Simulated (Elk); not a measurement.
# YAs: computed DOS

```yaml
crystal:
  lattice:
    - [0.00000, 2.91294, 2.91294]
    - [2.91294, 0.00000, 2.91294]
    - [2.91294, 2.91294, 0.00000]
  atoms:
    - { symbol: Y, position: [0.00000, 0.00000, 0.00000] }
    - { symbol: As, position: [0.50000, 0.50000, 0.50000] }
```

The cell is the one relaxed in the Materials Project (mp-933), not relaxed further here; entries there can be hypothetical.

Theory: DFT, PBE, all-electron APW+lo, Dirac cores, scalar-relativistic bands (Elk 11.2.3 with local patches).

Sampling and basis: a Γ-centred 9×9×9 k mesh, Fermi–Dirac smearing of 0.0544 eV, R·Kmax = 8 on the mean sphere radius, lmax = 10, no spin polarisation; no run of a second program bears this one out, and levels, gaps and moments can depend on Elk's basis and start.

States per eV and cell, averaged over 0.6 eV, from -11.3 to 6.4 eV, with energies (bin centres) from the Fermi level; empty bins are left out. The partial columns, the largest 5 alone, are parts inside the muffin-tin spheres by angular momentum, or the part between the spheres (interstitial), summed over atoms of an element.

```csv
E (eV),total,interstitial,Y d,As p,As s,As d
-11.1,0.02,0.01,0.00,0.00,0.01,0.00
-10.5,0.34,0.11,0.00,0.00,0.22,0.00
-10.0,2.14,0.55,0.04,0.00,1.48,0.00
-9.4,0.96,0.24,0.02,0.00,0.68,0.00
-4.2,0.13,0.07,0.01,0.04,0.00,0.00
-3.6,1.00,0.54,0.06,0.31,0.01,0.00
-3.0,1.68,0.89,0.10,0.55,0.02,0.00
-2.4,1.13,0.56,0.10,0.39,0.01,0.00
-1.9,3.23,1.42,0.47,1.22,0.01,0.01
-1.3,2.32,0.98,0.32,0.93,0.00,0.01
-0.7,0.73,0.30,0.09,0.31,0.00,0.00
-0.1,0.18,0.07,0.03,0.07,0.00,0.00
0.5,0.22,0.11,0.07,0.03,0.00,0.01
1.0,0.51,0.25,0.18,0.05,0.00,0.02
1.6,0.92,0.43,0.37,0.07,0.01,0.03
2.2,1.43,0.61,0.62,0.10,0.01,0.05
2.8,1.52,0.59,0.75,0.07,0.02,0.06
3.3,2.91,0.95,1.65,0.13,0.03,0.08
3.9,3.31,1.01,1.89,0.14,0.04,0.09
4.5,2.84,0.81,1.61,0.18,0.06,0.07
5.1,2.06,0.70,0.91,0.14,0.12,0.07
5.7,1.59,0.65,0.54,0.12,0.08,0.08
6.2,0.68,0.30,0.16,0.07,0.04,0.04
```

The Elk run behind this (2 atoms in its input) took 60 s of wall time on one thread (processor not recorded). Command: `OMP_NUM_THREADS=1 elk`.
